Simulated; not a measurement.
# NaCuO2 (C2/m): bands and what follows from them

Aim: the bands of NaCuO2 (C2/m) near the Fermi level, with what follows from them: effective masses and transport coefficients.

Computed with an electronic-structure code (DFT LDA, scalar-relativistic, plane waves, PAW, unless a step's input says otherwise).

5 further runs of the same task are left out: 5 set aside as unsound or not needed.

**1. The structure to begin with**

It takes space group C2/m (No. 12, monoclinic). The conventional cell has a = 6.519 Å, b = 2.719 Å, c = 5.990 Å, α = 90.00°, β = 120.38°, γ = 90.00°. Na (site symmetry 2/m) has 6 O at 2.36 to 2.38 Å as nearest neighbours. Cu (site symmetry 2/m) is surrounded by 4 O at 1.81 Å. O (site symmetry m) has 2 Cu at 1.81 Å and 3 Na at 2.36 to 2.38 Å as nearest neighbours.

Coordinates:

```xyz
4
Lattice="3.2585 -1.3595 -0.0886 3.2585 1.3595 -0.0886 -3.3480 0.0000 5.2604" Properties=species:S:1:pos:R:3 pbc="T T T"
Na    1.5845    0.0000    2.5416
Cu    0.0000    0.0000    0.0000
O     3.4686    0.0000    1.0939
O    -0.2995    0.0000    3.9893
```

Origin of the cell: volume kept, shape and atoms relaxed. An earlier run on this cell at LDA gave -3.05 GPa at 11.450 Å³/atom (14×14×6 mesh), mesh gap 0.45 eV, no moment left. The cell is stretched at this level.

**2. Bands on a fine mesh**

Contents of input.yaml:

```yaml
crystal:
  lattice:
    - [3.2585336771, -1.3594526741, -0.0886219723]
    - [3.2585336771, 1.3594526741, -0.0886219723]
    - [-3.3480090451, 0.0, 5.2603936816]
  atoms:
    - { symbol: Na, position: [0.5, 0.5, 0.5] }
    - { symbol: Cu, position: [0.0, 0.0, 0.0] }
    - { symbol: O, position: [0.6503115881, 0.6503115881, 0.2298558475] }
    - { symbol: O, position: [0.3496884119, 0.3496884119, 0.7701441525] }
basis:
  ecutwfc: 420
  ecutrho_ratio: 4
kpoints:
  mp_grid: { grid: [14, 14, 6] }
hamiltonian:
  xc: lda
scf:
  occupations: { method: gaussian, width: 0.05 }
output:
  forces: true
  stress: true
  eigenvalues: true
  eigenstates:
    nscf_kmesh: { grid: [18, 18, 10] }
    de_dk: true
    e_range: [-2.5, 2.951740708569]
  write_density: true
  write_potential: true
  elf: true
  volumetric_format: npy
```

Run with:

```
$ dft run input.yaml --threads 4 --pin off --max-ram 9216MiB --backend cpu --events-out ev --progress --plain --runs-dir out
```

The log of the run, cut to the lines that bear on the results:

```text
Warning: RAYON_NUM_THREADS=4 ignored (pool sized by the plan → 4); use --threads N
[...]
Pseudopotentials: kind: paw
Pseudopotential: Na, paw, valence charge 9, recommended cutoff 420 eV (normal), Na.paw
Pseudopotential: Cu, paw, valence charge 19, recommended cutoff 420 eV (normal), Cu.paw
Pseudopotential: O, paw, valence charge 6, recommended cutoff 420 eV (normal), O.paw
Functional definition: SPW92
[...]
Crystal: 4 atoms, lattice volume = 45.798 Å³
Basis set: ecut = 420 eV, 885 PW (Γ)
Bands: 24, of which v1, the nominal top of the filled ones, is band 20 counted from 1 (19 counted from 0)
Symmetry: 4 space group operations
Space group: C2/m (ITA 12), of the structure as read, at distance tolerance 3.6e-5 Å
k-points: 324 of 1176
[...]
SCF iter   1: F=—  HF=-9131.908188 eV  |F-HF|=—  |Δ(HF+E_count)|=         —  Δρ=1.95e-2  dr2=1.30e-1  ethr=1.77e-3  ⟨swp⟩=5.9  Hψ=32407  notcnv=0
[...]
SCF iter  12: F=-9131.863052 eV  HF=-9131.863052 eV  |F-HF|=1.82e-12  |Δ(HF+E_count)|=  3.64e-12  Δρ=7.88e-8  dr2=2.14e-12  ethr=1.00e-12  ⟨swp⟩=5.0  Hψ=32553  notcnv=0
[...]
NSCF: frozen V_eff on 866 k-points
SCF converged after 12 iterations
Free energy (F): -9131.863052 eV
[...]
E sigma→0 (E₀):  -9131.863052 eV
Fermi energy:    6.734968 eV
[...]
--- Forces (eV/Å), atoms counted from 1 ---
  atom   1  Na     0.00000000     0.00000000     0.00000000
  atom   2  Cu     0.00000000     0.00000000     0.00000000
  atom   3  O      0.01740725     0.00000000    -0.00649887
  atom   4  O     -0.01740725     0.00000000     0.00649887
[...]
--- Stress (GPa, compression-positive) ---
       -3.018559       0.000000      -0.105531
        0.000000      -3.134322       0.000000
       -0.105531       0.000000      -2.984590
  P = ⅓ Tr σ = -3.0458 GPa (-30.458 kbar)
--- Band table (eV; the first three rows and the last of 324) ---
  k-point 0: bands = ["-105.7087", "-63.8671", "-63.8292", "-62.7653", "-42.4738", "-15.0546", "-14.9345", "-14.8776", "-11.6973", "-10.0685", "0.1339", "0.8060", "2.8784", "3.6719", "4.0982", "4.4702", "4.5444", "4.9311", "5.4847", "6.4472", "8.4214", "10.3967", "14.6202", "16.2801"]
[...]
--- Fermi surface from the table of eigenstates not read: on its mesh, or on one of the eight of every second point, the electrons fill whole bands (an insulator's do; a metal wants a denser output.eigenstates.nscf_kmesh) ---
```

Wall time 10 s (4 threads of Intel Xeon Platinum 8559C (Emerald Rapids), shared host); peak memory 0.88 GiB.

In short: volume 11.450 Å³/atom, pressure -3.05 GPa, mesh gap 0.45 eV.

Axes a, b and c in the maps are those of this run's conventional cell (a, b, c = 6.519, 2.719, 5.990 Å).

Density in a lattice plane of the grid's cell (edges 6.52 and 5.99 Å, at 0.000 of the third edge), which holds Na and Cu and O.

Ten even steps from ' ' (0.02 e/Å³) to '@' (69.50 e/Å³):
```
--..                                        ..--
                                                
                                                
                    ..                          
                                                
                                                
                                                
....                                            
::::                                          ::
..                                            ..
                                                
                                                
                                                
                            ..                  
                                                
                                                
----..                                        ..
@@++..                                      ..++
```
Columns run along the first of these edges and rows up along the second, over one cell in 24 and 18 even steps from the bottom left corner. Atoms in the plane (fractional): Na at (0.00, 0.50), Cu at (0.00, 0.00), O at (0.42, 0.77), O at (0.58, 0.23).

ELF in the same plane.

Ten even steps from ' ' (0.01) to '@' (0.93):
```
**==::....        ..::--====--::..    ..::::==##
::::....      ..--++**######**--..    ....::::--
....        ..++##%%****%%%%##==      ..........
          ..++%%%%**--++@@%%**::                
          ::##@@@@##**%%@@%%==..                
  ..::..  ..##@@@@%%@@@@%%==..                  
++****--  ..++%%%%%%##**::                    ::
====**==    --++++==--..                    --**
..==**--      ....              ....      --**==
==**--                    ..--==++++--    ==**==
++::                    ::**##%%%%%%++..  --****
                    ..==%%@@@@%%@@@@##..  ..::..
                  ..==%%@@%%**##@@@@##::        
                  ::**%%@@++--**%%%%++..        
............      ==##%%%%****%%##++..        ..
::--::::....    ..--**######**++--..      ....::
**##==::::..    ..::--====--::..        ....::==
@@##--::....        ..........        ....::--##
```
Columns run along the first of these edges and rows up along the second, over one cell in 24 and 18 even steps from the bottom left corner. Atoms in the plane (fractional): Na at (0.00, 0.50), Cu at (0.00, 0.00), O at (0.42, 0.77), O at (0.58, 0.23).

Both are smooth fields of the valence electrons: close to the nuclei they are not physical.

Outside the cores ELF peaks at 0.88 beside O, off the lines to its neighbours, 0.7 Å from O; 0.88 in the shell around O, 0.7 Å from O.

**3. Levels about the band edges**

Contents of input.yaml:

```yaml
crystal:
  lattice:
    - [3.2585336771, -1.3594526741, -0.0886219723]
    - [3.2585336771, 1.3594526741, -0.0886219723]
    - [-3.3480090451, 0.0, 5.2603936816]
  atoms:
    - { symbol: Na, position: [0.5, 0.5, 0.5] }
    - { symbol: Cu, position: [0.0, 0.0, 0.0] }
    - { symbol: O, position: [0.6503115881, 0.6503115881, 0.2298558475] }
    - { symbol: O, position: [0.3496884119, 0.3496884119, 0.7701441525] }
basis:
  ecutwfc: 420
  ecutrho_ratio: 4
kpoints:
  mp_grid: { grid: [14, 14, 6] }
hamiltonian:
  xc: lda
scf:
  occupations: { method: gaussian, width: 0.05 }
output:
  forces: true
  stress: true
  eigenvalues: true
  eigenstates:
    kpoints:
      - [0.0, 0.0, -0.5]
      - [0.006223341, 0.006223341, -0.506394226]
      - [-0.006223341, -0.006223341, -0.493605774]
      - [-0.002596363, 0.002596363, -0.5]
      - [0.002596363, -0.002596363, -0.5]
      - [-0.000169255, -0.000169255, -0.489953388]
      - [0.000169255, 0.000169255, -0.510046612]
      - [0.00256466, 0.006236473, -0.504521401]
      - [-0.00256466, -0.006236473, -0.495478599]
      - [0.004280885, 0.004280885, -0.497417373]
      - [-0.004280885, -0.004280885, -0.502582627]
      - [-0.001955588, 0.001716224, -0.492895973]
      - [0.001955588, -0.001716224, -0.507104027]
      - [0.001996317, 0.004994339, -0.497891294]
      - [-0.001996317, -0.004994339, -0.502108706]
      - [0.111111111, -0.166666667, -0.5]
      - [0.117334452, -0.160443326, -0.506394226]
      - [0.10488777, -0.172890008, -0.493605774]
      - [0.108514748, -0.164070303, -0.5]
      - [0.113707474, -0.16926303, -0.5]
      - [0.110941856, -0.166835922, -0.489953388]
      - [0.111280367, -0.166497411, -0.510046612]
      - [0.113675772, -0.160430194, -0.504521401]
      - [0.108546451, -0.172903139, -0.495478599]
      - [0.115391996, -0.162385782, -0.497417373]
      - [0.106830226, -0.170947552, -0.502582627]
      - [0.109155523, -0.164950442, -0.492895973]
      - [0.113066699, -0.168382891, -0.507104027]
      - [0.113107428, -0.161672328, -0.497891294]
      - [0.109114794, -0.171661006, -0.502108706]
    de_dk: true
    e_range: [-0.8244805434023, 0.8353349485633]
```

Run with:

```
$ dft run input.yaml --threads 4 --pin off --max-ram 9216MiB --backend cpu --events-out ev --progress --plain --runs-dir out
```

The log of the run, cut to the lines that bear on the results:

```text
Warning: RAYON_NUM_THREADS=4 ignored (pool sized by the plan → 4); use --threads N
[...]
[... 5 set-up lines as earlier in the session ...]
[...]
Crystal: 4 atoms, lattice volume = 45.798 Å³
Basis set: ecut = 420 eV, 885 PW (Γ)
Bands: 24, of which v1, the nominal top of the filled ones, is band 20 counted from 1 (19 counted from 0)
[... 2 set-up lines as earlier in the session ...]
k-points: 324 of 1176
[...]
SCF iter   1: F=—  HF=-9131.908188 eV  |F-HF|=—  |Δ(HF+E_count)|=         —  Δρ=1.95e-2  dr2=1.30e-1  ethr=1.77e-3  ⟨swp⟩=5.9  Hψ=32407  notcnv=0
[...]
SCF iter  12: F=-9131.863052 eV  HF=-9131.863052 eV  |F-HF|=1.82e-12  |Δ(HF+E_count)|=  3.64e-12  Δρ=7.88e-8  dr2=2.14e-12  ethr=1.00e-12  ⟨swp⟩=5.0  Hψ=32553  notcnv=0
[...]
NSCF: frozen V_eff on 30 k-points
SCF converged after 12 iterations
Free energy (F): -9131.863052 eV
[...]
E sigma→0 (E₀):  -9131.863052 eV
Fermi energy:    6.734968 eV
[...]
--- Forces (eV/Å), atoms counted from 1 ---
  atom   1  Na     0.00000000     0.00000000     0.00000000
  atom   2  Cu     0.00000000     0.00000000     0.00000000
  atom   3  O      0.01740725     0.00000000    -0.00649887
  atom   4  O     -0.01740725     0.00000000     0.00649887
[...]
--- Stress (GPa, compression-positive) ---
       -3.018559       0.000000      -0.105531
        0.000000      -3.134322       0.000000
       -0.105531       0.000000      -2.984590
  P = ⅓ Tr σ = -3.0458 GPa (-30.458 kbar)
--- Band table (eV; the first three rows and the last of 324) ---
[... band rows left out ...]
[...]
```

Wall time 5.2 s (4 threads of Intel Xeon Platinum 8559C (Emerald Rapids), shared host); peak memory 0.61 GiB.

In short: volume 11.450 Å³/atom, pressure -3.05 GPa, mesh gap 0.45 eV.

**4. Levels about the band edges**

input.yaml, as its differences from that of step 3:

```diff
@@ -40,17 +40,17 @@
       - [-0.001996317, -0.004994339, -0.502108706]
-      - [0.111111111, -0.166666667, -0.5]
-      - [0.117334452, -0.160443326, -0.506394226]
-      - [0.10488777, -0.172890008, -0.493605774]
-      - [0.108514748, -0.164070303, -0.5]
-      - [0.113707474, -0.16926303, -0.5]
-      - [0.110941856, -0.166835922, -0.489953388]
-      - [0.111280367, -0.166497411, -0.510046612]
-      - [0.113675772, -0.160430194, -0.504521401]
-      - [0.108546451, -0.172903139, -0.495478599]
-      - [0.115391996, -0.162385782, -0.497417373]
-      - [0.106830226, -0.170947552, -0.502582627]
-      - [0.109155523, -0.164950442, -0.492895973]
-      - [0.113066699, -0.168382891, -0.507104027]
-      - [0.113107428, -0.161672328, -0.497891294]
-      - [0.109114794, -0.171661006, -0.502108706]
+      - [0.144271539, -0.132992836, -0.504958866]
+      - [0.15049488, -0.126769495, -0.511353093]
+      - [0.138048198, -0.139216177, -0.49856464]
+      - [0.141675176, -0.130396473, -0.504958866]
+      - [0.146867902, -0.135589199, -0.504958866]
+      - [0.144102283, -0.133162092, -0.494912255]
+      - [0.144440794, -0.132823581, -0.515005478]
+      - [0.146836199, -0.126756363, -0.509480267]
+      - [0.141706878, -0.139229309, -0.500437466]
+      - [0.148552424, -0.128711951, -0.50237624]
+      - [0.139990654, -0.137273721, -0.507541493]
+      - [0.142315951, -0.131276612, -0.497854839]
+      - [0.146227127, -0.13470906, -0.512062894]
+      - [0.146267856, -0.127998497, -0.502850161]
+      - [0.142275222, -0.137987175, -0.507067572]
     de_dk: true
```

Run with:

```
$ dft run input.yaml --threads 4 --pin off --max-ram 9216MiB --backend cpu --events-out ev --progress --plain --runs-dir out
```

The log of the run, cut to the lines that bear on the results:

```text
Warning: RAYON_NUM_THREADS=4 ignored (pool sized by the plan → 4); use --threads N
[...]
[... 5 set-up lines as earlier in the session ...]
[...]
Crystal: 4 atoms, lattice volume = 45.798 Å³
Basis set: ecut = 420 eV, 885 PW (Γ)
Bands: 24, of which v1, the nominal top of the filled ones, is band 20 counted from 1 (19 counted from 0)
[... 2 set-up lines as earlier in the session ...]
k-points: 324 of 1176
[...]
SCF iter   1: F=—  HF=-9131.908188 eV  |F-HF|=—  |Δ(HF+E_count)|=         —  Δρ=1.95e-2  dr2=1.30e-1  ethr=1.77e-3  ⟨swp⟩=5.9  Hψ=32407  notcnv=0
[...]
SCF iter  12: F=-9131.863052 eV  HF=-9131.863052 eV  |F-HF|=1.82e-12  |Δ(HF+E_count)|=  3.64e-12  Δρ=7.88e-8  dr2=2.14e-12  ethr=1.00e-12  ⟨swp⟩=5.0  Hψ=32553  notcnv=0
[...]
NSCF: frozen V_eff on 30 k-points
SCF converged after 12 iterations
Free energy (F): -9131.863052 eV
[...]
E sigma→0 (E₀):  -9131.863052 eV
Fermi energy:    6.734968 eV
[...]
--- Forces (eV/Å), atoms counted from 1 ---
  atom   1  Na     0.00000000     0.00000000     0.00000000
  atom   2  Cu     0.00000000     0.00000000     0.00000000
  atom   3  O      0.01740725     0.00000000    -0.00649887
  atom   4  O     -0.01740725     0.00000000     0.00649887
[...]
--- Stress (GPa, compression-positive) ---
       -3.018559       0.000000      -0.105531
        0.000000      -3.134322       0.000000
       -0.105531       0.000000      -2.984590
  P = ⅓ Tr σ = -3.0458 GPa (-30.458 kbar)
--- Band table (eV; the first three rows and the last of 324) ---
[... band rows left out ...]
[...]
```

Run time: 5.2 s. Hardware: 4 threads of Intel Xeon Platinum 8559C (Emerald Rapids), shared host; peak memory 0.6 GiB.

Result: volume 11.450 Å³/atom, pressure -3.05 GPa, gap on the mesh 0.45 eV.

**5. Masses at the band edges**

Effective masses from the curvatures, in electron masses (holes for the valence edge):

```
      edge  band from the edge  degeneracy     x     y      z  [110]  [111]
   valence                   1           1  1.76  2.80  12.33   2.16   2.48
conduction                   1           1  3.05  0.42   0.65   0.73   0.68
```

The edges lie at k = (0.00, 0.00, -0.50) and (0.14, -0.13, -0.50).

[end of part 1 of 2]
